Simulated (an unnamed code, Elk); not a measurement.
YbAs: levels along high-symmetry lines

```xyz
2
Lattice="0.0000 2.9851 2.9851 2.9851 0.0000 2.9851 2.9851 2.9851 0.0000" Properties=species:S:1:pos:R:3 pbc="T T T"
Yb    2.9851    2.9851    2.9851
As    0.0000    0.0000    0.0000
```

Atoms are numbered in the order listed.

The cell is the one relaxed in the Materials Project (mp-600), not relaxed further here; entries there can be hypothetical.

Semilocal functionals without a Hubbard term describe localised f shells poorly; where the shell is localised, the real material differs.

No spin–orbit coupling, which matters for the heavy atoms here.

All numbers below come from DFT, PBE, all-electron APW+lo, Dirac cores, scalar-relativistic bands in Elk 11.2.3 with local patches.

Numerical set-up: a Γ-centred 10×10×10 k mesh, Fermi–Dirac smearing of 0.0272 eV, R·Kmax = 8 on the mean sphere radius, lmax = 10, no spin polarisation; the unnamed code's LAPW agrees with Elk's plain run of this crystal in finding no gap (where the two part, Elk's levels and gaps are left out).

Points in fractions of the reciprocal vectors of this cell: Γ (0, 0, 0), X (0.5, 0, 0.5), U (0.625, 0.25, 0.625), K (0.375, 0.375, 0.75), L (0.5, 0.5, 0.5), W (0.5, 0.25, 0.75). The path joins them by straight lines in the order Γ–X–U–K–Γ–L–W–X; legs that retrace an earlier one aren't tabulated. Energies are in eV from the Fermi level.

Task: Metal or insulator at this level of theory?

Result: No gap opens: metallic or semimetallic.

Task: Tabulate bands 14 to 21, counted from the lowest band of the run, along the path.

Result: 
```json
{"k (1/Å)": "0.00", "point": "Γ", "band 14": "-0.30", "band 15": "-0.28", "band 16": "-0.28", "band 17": "-0.28", "band 18": "1.30", "band 19": "1.30", "band 20": "1.30", "band 21": "3.03"}
{"k (1/Å)": "0.10", "point": "", "band 14": "-0.30", "band 15": "-0.29", "band 16": "-0.29", "band 17": "-0.29", "band 18": "0.94", "band 19": "1.21", "band 20": "1.21", "band 21": "2.97"}
{"k (1/Å)": "0.20", "point": "", "band 14": "-0.30", "band 15": "-0.29", "band 16": "-0.29", "band 17": "-0.29", "band 18": "0.35", "band 19": "1.01", "band 20": "1.01", "band 21": "2.78"}
{"k (1/Å)": "0.30", "point": "", "band 14": "-0.30", "band 15": "-0.30", "band 16": "-0.29", "band 17": "-0.29", "band 18": "-0.04", "band 19": "0.79", "band 20": "0.79", "band 21": "2.53"}
{"k (1/Å)": "0.40", "point": "", "band 14": "-0.30", "band 15": "-0.30", "band 16": "-0.30", "band 17": "-0.29", "band 18": "-0.21", "band 19": "0.61", "band 20": "0.61", "band 21": "2.24"}
{"k (1/Å)": "0.50", "point": "", "band 14": "-0.31", "band 15": "-0.31", "band 16": "-0.30", "band 17": "-0.28", "band 18": "-0.28", "band 19": "0.47", "band 20": "0.47", "band 21": "1.96"}
{"k (1/Å)": "0.60", "point": "", "band 14": "-0.32", "band 15": "-0.32", "band 16": "-0.31", "band 17": "-0.31", "band 18": "-0.28", "band 19": "0.38", "band 20": "0.38", "band 21": "1.69"}
{"k (1/Å)": "0.70", "point": "", "band 14": "-0.33", "band 15": "-0.32", "band 16": "-0.32", "band 17": "-0.32", "band 18": "-0.27", "band 19": "0.32", "band 20": "0.32", "band 21": "1.47"}
{"k (1/Å)": "0.80", "point": "", "band 14": "-0.35", "band 15": "-0.33", "band 16": "-0.33", "band 17": "-0.32", "band 18": "-0.26", "band 19": "0.29", "band 20": "0.29", "band 21": "1.29"}
{"k (1/Å)": "0.90", "point": "", "band 14": "-0.35", "band 15": "-0.33", "band 16": "-0.33", "band 17": "-0.32", "band 18": "-0.25", "band 19": "0.28", "band 20": "0.28", "band 21": "1.17"}
{"k (1/Å)": "1.00", "point": "", "band 14": "-0.35", "band 15": "-0.33", "band 16": "-0.33", "band 17": "-0.33", "band 18": "-0.25", "band 19": "0.28", "band 20": "0.28", "band 21": "1.11"}
{"k (1/Å)": "1.05", "point": "X", "band 14": "-0.35", "band 15": "-0.33", "band 16": "-0.33", "band 17": "-0.33", "band 18": "-0.25", "band 19": "0.28", "band 20": "0.28", "band 21": "1.10"}
{"k (1/Å)": "1.10", "point": "", "band 14": "-0.35", "band 15": "-0.33", "band 16": "-0.33", "band 17": "-0.33", "band 18": "-0.25", "band 19": "0.21", "band 20": "0.27", "band 21": "1.17"}
{"k (1/Å)": "1.19", "point": "", "band 14": "-0.35", "band 15": "-0.33", "band 16": "-0.33", "band 17": "-0.32", "band 18": "-0.25", "band 19": "-0.05", "band 20": "0.20", "band 21": "1.51"}
{"k (1/Å)": "1.28", "point": "", "band 14": "-0.35", "band 15": "-0.33", "band 16": "-0.33", "band 17": "-0.32", "band 18": "-0.25", "band 19": "-0.22", "band 20": "0.10", "band 21": "1.92"}
{"k (1/Å)": "1.38", "point": "", "band 14": "-0.35", "band 15": "-0.34", "band 16": "-0.33", "band 17": "-0.32", "band 18": "-0.28", "band 19": "-0.25", "band 20": "-0.01", "band 21": "2.37"}
{"k (1/Å)": "1.42", "point": "U", "band 14": "-0.35", "band 15": "-0.34", "band 16": "-0.33", "band 17": "-0.32", "band 18": "-0.30", "band 19": "-0.25", "band 20": "-0.06", "band 21": "2.62"}
{"k (1/Å)": "1.47", "point": "", "band 14": "-0.35", "band 15": "-0.34", "band 16": "-0.33", "band 17": "-0.32", "band 18": "-0.30", "band 19": "-0.25", "band 20": "-0.09", "band 21": "2.73"}
{"k (1/Å)": "1.57", "point": "", "band 14": "-0.35", "band 15": "-0.34", "band 16": "-0.34", "band 17": "-0.32", "band 18": "-0.30", "band 19": "-0.25", "band 20": "-0.15", "band 21": "3.12"}
{"k (1/Å)": "1.67", "point": "", "band 14": "-0.35", "band 15": "-0.35", "band 16": "-0.34", "band 17": "-0.32", "band 18": "-0.31", "band 19": "-0.25", "band 20": "-0.19", "band 21": "3.63"}
{"k (1/Å)": "1.77", "point": "", "band 14": "-0.35", "band 15": "-0.35", "band 16": "-0.34", "band 17": "-0.32", "band 18": "-0.31", "band 19": "-0.25", "band 20": "-0.20", "band 21": "3.88"}
{"k (1/Å)": "1.87", "point": "", "band 14": "-0.35", "band 15": "-0.35", "band 16": "-0.34", "band 17": "-0.32", "band 18": "-0.31", "band 19": "-0.25", "band 20": "-0.18", "band 21": "3.37"}
{"k (1/Å)": "1.97", "point": "", "band 14": "-0.35", "band 15": "-0.34", "band 16": "-0.33", "band 17": "-0.32", "band 18": "-0.30", "band 19": "-0.25", "band 20": "-0.12", "band 21": "2.90"}
{"k (1/Å)": "2.07", "point": "K", "band 14": "-0.35", "band 15": "-0.34", "band 16": "-0.33", "band 17": "-0.32", "band 18": "-0.30", "band 19": "-0.25", "band 20": "-0.06", "band 21": "2.62"}
{"k (1/Å)": "2.17", "point": "", "band 14": "-0.35", "band 15": "-0.35", "band 16": "-0.34", "band 17": "-0.32", "band 18": "-0.31", "band 19": "-0.25", "band 20": "-0.15", "band 21": "3.23"}
{"k (1/Å)": "2.27", "point": "", "band 14": "-0.35", "band 15": "-0.35", "band 16": "-0.34", "band 17": "-0.32", "band 18": "-0.31", "band 19": "-0.25", "band 20": "-0.20", "band 21": "3.92"}
{"k (1/Å)": "2.37", "point": "", "band 14": "-0.35", "band 15": "-0.34", "band 16": "-0.34", "band 17": "-0.32", "band 18": "-0.30", "band 19": "-0.25", "band 20": "-0.23", "band 21": "4.63"}
{"k (1/Å)": "2.47", "point": "", "band 14": "-0.34", "band 15": "-0.32", "band 16": "-0.32", "band 17": "-0.32", "band 18": "-0.29", "band 19": "-0.23", "band 20": "-0.22", "band 21": "4.43"}
{"k (1/Å)": "2.58", "point": "", "band 14": "-0.33", "band 15": "-0.31", "band 16": "-0.31", "band 17": "-0.30", "band 18": "-0.28", "band 19": "-0.17", "band 20": "-0.16", "band 21": "4.09"}
{"k (1/Å)": "2.68", "point": "", "band 14": "-0.32", "band 15": "-0.31", "band 16": "-0.29", "band 17": "-0.29", "band 18": "-0.24", "band 19": "-0.04", "band 20": "0.02", "band 21": "3.78"}
{"k (1/Å)": "2.78", "point": "", "band 14": "-0.31", "band 15": "-0.30", "band 16": "-0.29", "band 17": "-0.29", "band 18": "-0.17", "band 19": "0.18", "band 20": "0.29", "band 21": "3.52"}
{"k (1/Å)": "2.88", "point": "", "band 14": "-0.30", "band 15": "-0.30", "band 16": "-0.29", "band 17": "-0.29", "band 18": "0.01", "band 19": "0.49", "band 20": "0.62", "band 21": "3.31"}
{"k (1/Å)": "2.98", "point": "", "band 14": "-0.30", "band 15": "-0.29", "band 16": "-0.29", "band 17": "-0.29", "band 18": "0.41", "band 19": "0.84", "band 20": "0.95", "band 21": "3.16"}
{"k (1/Å)": "3.08", "point": "", "band 14": "-0.30", "band 15": "-0.29", "band 16": "-0.29", "band 17": "-0.28", "band 18": "0.97", "band 19": "1.16", "band 20": "1.20", "band 21": "3.07"}
{"k (1/Å)": "3.19", "point": "Γ", "band 14": "-0.30", "band 15": "-0.28", "band 16": "-0.28", "band 17": "-0.28", "band 18": "1.30", "band 19": "1.30", "band 20": "1.30", "band 21": "3.03"}
{"k (1/Å)": "3.28", "point": "", "band 14": "-0.30", "band 15": "-0.29", "band 16": "-0.29", "band 17": "-0.28", "band 18": "1.01", "band 19": "1.19", "band 20": "1.19", "band 21": "3.07"}
{"k (1/Å)": "3.38", "point": "", "band 14": "-0.30", "band 15": "-0.29", "band 16": "-0.29", "band 17": "-0.28", "band 18": "0.47", "band 19": "0.92", "band 20": "0.92", "band 21": "3.08"}
{"k (1/Å)": "3.47", "point": "", "band 14": "-0.30", "band 15": "-0.30", "band 16": "-0.30", "band 17": "-0.28", "band 18": "0.04", "band 19": "0.60", "band 20": "0.60", "band 21": "3.11"}
{"k (1/Å)": "3.57", "point": "", "band 14": "-0.30", "band 15": "-0.30", "band 16": "-0.30", "band 17": "-0.28", "band 18": "-0.16", "band 19": "0.30", "band 20": "0.30", "band 21": "3.18"}
{"k (1/Å)": "3.66", "point": "", "band 14": "-0.31", "band 15": "-0.31", "band 16": "-0.30", "band 17": "-0.28", "band 18": "-0.24", "band 19": "0.05", "band 20": "0.05", "band 21": "3.30"}
{"k (1/Å)": "3.76", "point": "", "band 14": "-0.33", "band 15": "-0.32", "band 16": "-0.32", "band 17": "-0.28", "band 18": "-0.26", "band 19": "-0.14", "band 20": "-0.14", "band 21": "3.48"}
{"k (1/Å)": "3.86", "point": "", "band 14": "-0.34", "band 15": "-0.33", "band 16": "-0.33", "band 17": "-0.28", "band 18": "-0.26", "band 19": "-0.25", "band 20": "-0.25", "band 21": "3.74"}
{"k (1/Å)": "3.95", "point": "", "band 14": "-0.36", "band 15": "-0.33", "band 16": "-0.33", "band 17": "-0.31", "band 18": "-0.31", "band 19": "-0.28", "band 20": "-0.26", "band 21": "4.05"}
{"k (1/Å)": "4.05", "point": "", "band 14": "-0.36", "band 15": "-0.35", "band 16": "-0.35", "band 17": "-0.32", "band 18": "-0.32", "band 19": "-0.28", "band 20": "-0.26", "band 21": "4.34"}
{"k (1/Å)": "4.10", "point": "L", "band 14": "-0.36", "band 15": "-0.35", "band 16": "-0.35", "band 17": "-0.32", "band 18": "-0.32", "band 19": "-0.28", "band 20": "-0.26", "band 21": "4.39"}
{"k (1/Å)": "4.15", "point": "", "band 14": "-0.36", "band 15": "-0.35", "band 16": "-0.35", "band 17": "-0.32", "band 18": "-0.32", "band 19": "-0.28", "band 20": "-0.26", "band 21": "4.39"}
{"k (1/Å)": "4.25", "point": "", "band 14": "-0.36", "band 15": "-0.35", "band 16": "-0.35", "band 17": "-0.32", "band 18": "-0.32", "band 19": "-0.27", "band 20": "-0.26", "band 21": "4.39"}
{"k (1/Å)": "4.34", "point": "", "band 14": "-0.36", "band 15": "-0.35", "band 16": "-0.34", "band 17": "-0.32", "band 18": "-0.32", "band 19": "-0.25", "band 20": "-0.25", "band 21": "4.36"}
{"k (1/Å)": "4.44", "point": "", "band 14": "-0.36", "band 15": "-0.35", "band 16": "-0.34", "band 17": "-0.32", "band 18": "-0.31", "band 19": "-0.25", "band 20": "-0.22", "band 21": "4.32"}
{"k (1/Å)": "4.54", "point": "", "band 14": "-0.35", "band 15": "-0.35", "band 16": "-0.34", "band 17": "-0.32", "band 18": "-0.31", "band 19": "-0.25", "band 20": "-0.20", "band 21": "4.07"}
{"k (1/Å)": "4.64", "point": "", "band 14": "-0.35", "band 15": "-0.35", "band 16": "-0.34", "band 17": "-0.32", "band 18": "-0.31", "band 19": "-0.25", "band 20": "-0.20", "band 21": "3.95"}
{"k (1/Å)": "4.74", "point": "", "band 14": "-0.35", "band 15": "-0.35", "band 16": "-0.33", "band 17": "-0.32", "band 18": "-0.31", "band 19": "-0.25", "band 20": "-0.21", "band 21": "4.02"}
{"k (1/Å)": "4.84", "point": "W", "band 14": "-0.35", "band 15": "-0.35", "band 16": "-0.33", "band 17": "-0.32", "band 18": "-0.32", "band 19": "-0.25", "band 20": "-0.22", "band 21": "4.20"}
{"k (1/Å)": "4.94", "point": "", "band 14": "-0.35", "band 15": "-0.34", "band 16": "-0.33", "band 17": "-0.32", "band 18": "-0.30", "band 19": "-0.25", "band 20": "-0.21", "band 21": "3.50"}
{"k (1/Å)": "5.03", "point": "", "band 14": "-0.35", "band 15": "-0.33", "band 16": "-0.33", "band 17": "-0.32", "band 18": "-0.26", "band 19": "-0.25", "band 20": "-0.17", "band 21": "2.81"}
{"k (1/Å)": "5.13", "point": "", "band 14": "-0.35", "band 15": "-0.33", "band 16": "-0.33", "band 17": "-0.33", "band 18": "-0.25", "band 19": "-0.17", "band 20": "-0.08", "band 21": "2.16"}
{"k (1/Å)": "5.22", "point": "", "band 14": "-0.35", "band 15": "-0.33", "band 16": "-0.33", "band 17": "-0.33", "band 18": "-0.25", "band 19": "0.00", "band 20": "0.08", "band 21": "1.59"}
{"k (1/Å)": "5.32", "point": "", "band 14": "-0.35", "band 15": "-0.33", "band 16": "-0.33", "band 17": "-0.33", "band 18": "-0.25", "band 19": "0.23", "band 20": "0.25", "band 21": "1.18"}
{"k (1/Å)": "5.37", "point": "X", "band 14": "-0.35", "band 15": "-0.33", "band 16": "-0.33", "band 17": "-0.33", "band 18": "-0.25", "band 19": "0.28", "band 20": "0.28", "band 21": "1.10"}
```

Wall times with 2 atoms in the input: unnamed code, 37 s, on one thread (processor not recorded). The unnamed code was a development build.
